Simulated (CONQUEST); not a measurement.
Runs of CONQUEST 1.3 on InP. Symmetry: F-43m, No. 216, cubic system. The conventional cell has a = 5.861 Å, b = 5.861 Å, c = 5.861 Å, α = 90.00°, β = 90.00°, γ = 90.00°. In (site symmetry -43m) is surrounded by 4 P at 2.54 Å. P (site symmetry -43m) is surrounded by 4 In at 2.54 Å. 

```tsv
task	level	potentials or basis	spin	cell	k mesh	smearing	solver	SCF tolerance	optimiser	max steps of the ions	other keys	gap on the mesh (eV)	pressure (GPa)	moment (μB)	largest force (eV/Å)
single point	PBE	PseudoDojo NC PBE, SZP, grid cutoff 120 Ha	off	as given	8 × 8 × 6	fermi-dirac 0.05 eV	diagonalisation	1e-06	-	-	-	1.08	6.3	-	-
relaxation of the atoms	B86bPBE	PseudoDojo NC LDA, SZ, grid cutoff 80 Ha	off	atoms relaxed from: atoms moved at random, drawn with an rms of 0.15 Å	4 × 4 × 3	fermi-dirac 0.05 eV	diagonalisation	1e-06	cg	30	-	1.02	7.0	-	0.02
single point	PBEsol	PseudoDojo NC PBEsol, DZP, grid cutoff 200 Ha	collinear, antiferromagnetic start	as given	6 × 6 × 4	methfessel-paxton of order 1 0.05 eV	diagonalisation	1e-06	-	-	AtomMove.CalcStress = F; General.NeutralAtomProjector = T	0.59	-	0.00	-
band structure	PBE+D2	PseudoDojo NC PBE, SZ, grid cutoff 80 Ha	collinear, antiferromagnetic start	as given	6 × 6 × 4	fermi-dirac 0.05 eV	diagonalisation	1e-06	-	-	-	-	-	0.00	-
single point	PBE	PseudoDojo NC PBE, SZ, grid cutoff 120 Ha	off	atoms moved at random, drawn with an rms of 0.05 Å	7 × 7 × 5	fermi-dirac 0.05 eV	diagonalisation	1e-06	-	-	-	0.79	8.2	-	1.37
single point	PBE	PseudoDojo NC PBE, SZ, linear scaling with L range 18 bohr, grid cutoff 120 Ha	off	atoms moved at random, drawn with an rms of 0.05 Å	-	none (density matrix without k points)	linear scaling	1e-05	-	-	-	-	10.0	-	1.39
single point	PBE	PseudoDojo NC PBE, SZP, grid cutoff 120 Ha	off	as given	5 × 5 × 4	fermi-dirac 0.05 eV	diagonalisation	1e-06	-	-	-	1.08	6.3	-	-
single point	PBE	PseudoDojo NC PBE, SZP, grid cutoff 120 Ha	off	as given	7 × 7 × 5	fermi-dirac 0.05 eV	diagonalisation	1e-06	-	-	-	1.08	6.3	-	-
single point	PBE	PseudoDojo NC PBE, DZ, grid cutoff 120 Ha	off	as given	7 × 7 × 5	fermi-dirac 0.05 eV	diagonalisation	1e-06	-	-	-	0.71	(a)	-	-
single point	PBE	PseudoDojo NC PBE, SZ, linear scaling with L range 16 bohr, grid cutoff 120 Ha	off	atoms moved at random, drawn with an rms of 0.05 Å	-	none (density matrix without k points)	linear scaling	1e-05	-	-	-	-	10.5	-	1.42
```

Q: Estimate the missing entries.

A: (a) 5.0.

Caveats: the basis of atomic orbitals isn't converged, which shifts pressures, moduli and gaps; the atomic basis is small (some runs); spin-orbit coupling is left out, which moves the levels of the heavy elements (some runs); an odd mesh through Γ misses points on the zone boundary, where band edges often lie (some runs); the box holds several primitive cells, so bands are folded and the points are those of the box's own zone (some runs); the density matrix is cut off at a finite range, which raises the energy and shifts forces and pressure (some runs); the run breaks the cell's symmetry a little (some runs).

A k mesh can miss the band edges, and the runs leave out spin-orbit coupling on In.

Wall time of the runs: PBE+D2 band structure, 3.1 s; B86bPBE relaxation, 44 s; PBE single point (7 runs), 11 s to 2.1 min each; PBEsol single point, 2 min. They ran on one thread of various AMD EPYC and Intel Xeon processors. Launch command of the longest: `Conquest`. The times give a sense of scale, and aren't a controlled comparison. The hosts were shared, so the times are rough.
